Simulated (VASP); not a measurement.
Write the native input for VASP 6.6.1 that does the following.

```
Task                    : density of states
Functional              : PBE
Potentials or basis     : VASP PAW PBE potentials, release 64 (Fe, Si)
Cutoff                  : 520 eV
k mesh                  : 10 × 10 × 5
Occupations             : gaussian, width 0.02 eV
Spin                    : collinear spin, ferromagnetic start
Starting moments        : [3.0, 0.0, 0.0] μB
k mesh for the DOS      : 15 × 15 × 8
Occupations for the DOS : tetrahedron
Further INCAR settings  : ALGO = Normal; EDIFF = 1e-07
```

Crystal: FeSi2 (Linzhiite).

```
Fe Si
1.0
     2.68400    0.00000    0.00000
     0.00000    2.68400    0.00000
     0.00000    0.00000    5.12800
Fe Si
1 2
Direct
  0.00000 0.00000 0.00000
  0.50000 0.50000 0.73000
  0.50000 0.50000 0.27000
```

The input as run:

POSCAR

```
FeSi2
1.0
    2.6840000000      0.0000000000      0.0000000000
    0.0000000000      2.6840000000      0.0000000000
    0.0000000000      0.0000000000      5.1280000000
Fe Si
1 2
Direct
    0.0000000000      0.0000000000      0.0000000000
    0.5000000000      0.5000000000      0.7300000000
    0.5000000000      0.5000000000      0.2700000000
```

INCAR.step1

```
PREC     = Accurate       # precision mode
ENCUT    = 520            # plane-wave cutoff, eV
EDIFF    = 1E-7           # SCF threshold, eV
ISMEAR   = 0              # smearing method
SIGMA    = 0.02           # smearing width, eV
LREAL    = False          # projectors in reciprocal space
LASPH    = True           # aspherical terms in the spheres
NELM     = 150            # most SCF steps
ALGO     = Normal         # electronic algorithm
ISIF     = 2              # what is computed and relaxed
LWAVE    = False          # write WAVECAR
LCHARG   = True           # write CHGCAR
ISPIN    = 2              # spin polarisation
MAGMOM   = 3 0 0          # initial moments
LMAXMIX  = 4              # l up to which the mixer works
GGA      = PE             # functional
```

KPOINTS.step1

```
Automatic mesh
0
Gamma
  10 10 5
```

INCAR.step2

```
PREC     = Accurate       # precision mode
ENCUT    = 520            # plane-wave cutoff, eV
EDIFF    = 1E-7           # SCF threshold, eV
ISMEAR   = -5             # smearing method
SIGMA    = 0.02           # smearing width, eV
LREAL    = False          # projectors in reciprocal space
LASPH    = True           # aspherical terms in the spheres
NELM     = 150            # most SCF steps
ALGO     = Normal         # electronic algorithm
ISIF     = 2              # what is computed and relaxed
LWAVE    = False          # write WAVECAR
LCHARG   = False          # write CHGCAR
ISPIN    = 2              # spin polarisation
MAGMOM   = 3 0 0          # initial moments
LORBIT   = 10             # projections on sites
LMAXMIX  = 4              # l up to which the mixer works
GGA      = PE             # functional
NEDOS    = 2001           # points of the DOS
ICHARG   = 11             # starting density
```

KPOINTS.step2

```
Automatic mesh
0
Gamma
  15 15 8
```

Potentials or basis: VASP PAW PBE potentials, release 64 (Fe, Si).

Run with:

```bash
$ cat potpaw_PBE.64/Fe/POTCAR potpaw_PBE.64/Si/POTCAR > POTCAR
$ cp INCAR.step1 INCAR
$ cp KPOINTS.step1 KPOINTS
$ mpirun -np 1 vasp_std > vasp.out
$ cp INCAR.step2 INCAR
$ cp KPOINTS.step2 KPOINTS
$ mpirun -np 1 vasp_std > vasp.out
```

Results of the run:

| Item | Value |
| --- | --- |
| Net moment | 0.15 μB per cell |
| Site moments | Fe +0.12; Si -0.01 μB |
| Valence electrons inside the program's atomic spheres | Fe 7.87; Si 1.63 |

It took 3.8 min on 1 thread of AMD EPYC 7R43 64-Core Processor (Zen 3), with other jobs on the host, peak memory 0.22 GiB.
